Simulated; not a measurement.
Cs₂NaYF₆, settings compared

Input:

```yaml
crystal:
  lattice:
    - [0.0, 4.522803, 4.522803]
    - [4.522803, 0.0, 4.522803]
    - [4.522803, 4.522803, 0.0]
  atoms:
    - { symbol: F, position: [0.75, 0.25, 0.25] }
    - { symbol: F, position: [0.25, 0.75, 0.25] }
    - { symbol: F, position: [0.25, 0.75, 0.75] }
    - { symbol: F, position: [0.75, 0.25, 0.75] }
    - { symbol: F, position: [0.25, 0.25, 0.75] }
    - { symbol: F, position: [0.75, 0.75, 0.25] }
    - { symbol: "Y", position: [0.0, 0.0, 0.0] }
    - { symbol: Cs, position: [0.25, 0.25, 0.25] }
    - { symbol: Cs, position: [0.75, 0.75, 0.75] }
    - { symbol: Na, position: [0.5, 0.5, 0.5] }
  symmetry: { tolerance: 0.0003 }
kpoints:
  mp_grid: { grid: [4, 4, 4], shift: [0, 0, 0] }
magnetization:
  spin_polarized: false
scf:
  occupations: { method: fermi_dirac }
hamiltonian:
  pseudopotentials: { kind: paw }
  xc: pbe
basis:
  ecutwfc: 420
output:
  forces: true
  stress: true
  eigenvalues: true
  write_density: true
  write_potential: true
  elf: true
  volumetric_format: npy
```

The command:

```bash
dft run input.yaml --threads 1 --pin off --max-ram 2560MiB --backend cpu --events-out ev --progress --plain --runs-dir out
```

Origin of the cell: a database entry, scaled a little.

The smearing width isn't typed, so it takes its default of 0.1 eV.

Output of this run (shortened):

```
Pseudopotentials: kind: paw
Pseudopotential: F, paw, valence charge 7, recommended cutoff 420 eV (normal), F.paw
Pseudopotential: Y, paw, valence charge 11, recommended cutoff 420 eV (normal), Y.paw
Pseudopotential: Cs, paw, valence charge 9, recommended cutoff 420 eV (normal), Cs.paw
Pseudopotential: Na, paw, valence charge 9, recommended cutoff 420 eV (normal), Na.paw
Functional definition: PBE
  exchange = pbe_x(kappa = kappa, mu = beta*pi^2/3)
  correlation = pbe_c(beta = beta)
Crystal: 10 atoms, lattice volume = 185.035 Å³
Basis set: ecut = 420 eV, 3695 PW (Γ), exchange–correlation on 90×90×90 points (8 copies of the dense FFT grid, shifted against one another)
Bands: 50, of which v1, the nominal top of the filled ones, is band 40 counted from 1 (39 counted from 0)
Symmetry: 48 space group operations
[… 10 lines left out …]
Initial density: superposition of atomic densities (neutral atoms: chi_scale 0, normalization atom), corrected by the library's trained network
Functional: x = pbe(κ = 0.804, μ = 0.219515), c = pbe(β = 0.066725)
SCF iter   1: F=—  HF=-21543.171310 eV  Δρ=3.70e-4  dr2=6.38e-5
SCF iter   2: F=—  HF=-21543.172126 eV  Δρ=2.79e-4  dr2=5.46e-5
SCF iter   3: F=—  HF=-21543.172272 eV  Δρ=1.19e-4  dr2=4.45e-6
SCF iter   4: F=—  HF=-21543.172359 eV  Δρ=4.41e-5  dr2=1.78e-6
SCF iter   5: F=-21543.172363 eV  HF=-21543.172363 eV  Δρ=6.88e-6  dr2=6.10e-8
SCF iter   6: F=-21543.172363 eV  HF=-21543.172363 eV  Δρ=7.94e-7  dr2=6.27e-10
SCF 1 converged in 6 iterations: F = -21543.172363 eV  dr2 = 6.27e-10
SCF converged after 6 iterations
Free energy (F): -21543.172363 eV
Harris-Foulkes:  -21543.172363 eV  (|F-HF|=1.75e-10)
Internal energy: -21543.172363 eV  (E = F + TS)
E sigma→0 (E₀):  -21543.172363 eV
Fermi energy:    6.115908 eV
--- Per-component energies (eV) ---
  E_band       = -573.400555
  E_kinetic    = 1951.959090
  E_local      = -6237.417044  (includes V_loc(G=0)·N_el)
  E_nonlocal   = 664.391850
  E_hartree    = 2349.883436
  E_xc         = -1045.576741
  E_vxc        = -1123.048537  (∫ρ·V_xc dr)
  E_paw        = -14423.758820  (= ΣΔE_a)
  E_vpaw       = -529.065585  (= ΣTr[D̂ρ^β])
  E_aug_tail   = 0.012393  (compensation charges beyond the density's cutoff)
  E_ewald      = -4802.666525
  E_smearing   = -0.000000  (= −TS)
  Σ components = -21543.172363   (vs F -21543.172363, Δ=0.00e0)
--- Forces (eV/Å), atoms counted from 1 ---
  atom   1  F     -1.095586    -0.000000    -0.000000
  atom   2  F      0.000000    -1.095586     0.000000
  atom   3  F      1.095586     0.000000     0.000000
  atom   4  F     -0.000000     1.095586    -0.000000
  atom   5  F     -0.000000    -0.000000    -1.095586
  atom   6  F      0.000000    -0.000000     1.095586
  atom   7  Y     -0.000000     0.000000    -0.000000
  atom   8  Cs     0.000000    -0.000000    -0.000000
  atom   9  Cs    -0.000000     0.000000     0.000000
  atom  10  Na     0.000000    -0.000000    -0.000000
  max |Σ_I F_I| component: 4.44e-16 eV/Å
--- Stress (GPa, compression-positive) ---
       -0.624196       0.000000      -0.000000
       -0.000000      -0.624196       0.000000
        0.000000       0.000000      -0.624196
  P = ⅓ Tr σ = -0.6242 GPa (-6.242 kbar)
```

The same input was run again with these changes:

1. `scf.algorithm` default → density_mixing; `accuracy` default → medium; `hamiltonian.xc` pbe → revpbe
2. `basis.ecutwfc` 420 → "700 eV"; `scf.convergence.dr2_threshold` default → 1.0e-11; `scf.algorithm` default → density_mixing
3. `basis.ecutwfc` 420 → "350 eV"; `scf.n_extra_bands` default → 16; `scf.eigensolver.kind` default → davidson; `basis.precision` default → f64
4. `kpoints.mp_grid.grid` [4, 4, 4] → [0, 4, 4]; `scf.max_iter` default → 60

```tsv
run	end	SCF iterations	P (GPa)	max force component (eV/Å)	moment (μB)	ΔE(σ→0) (meV/atom)
base	converged	6	-0.62	1.096	–	0
1	converged	7	1.70	1.091	–	–
2	converged	10	-0.63	1.096	–	-3.34
3	converged	6	-0.74	1.100	–	67.16
4	input refused	0	–	–	–	–
```

Energies are compared only where functional, datasets, charge and starting cell are the same.

Not properties of the system: run 3 (too coarse or loose: `basis.ecutwfc` = "350 eV").

Run 1: forces of this functional can be a tenth off on datasets made under PBE.
Run 3: the cutoff lies below the datasets' advice.

The base run took 4.9 s on 1 thread of Arm Neoverse V2 (shared host), peak memory 0.44 GiB, from the program's own first density.
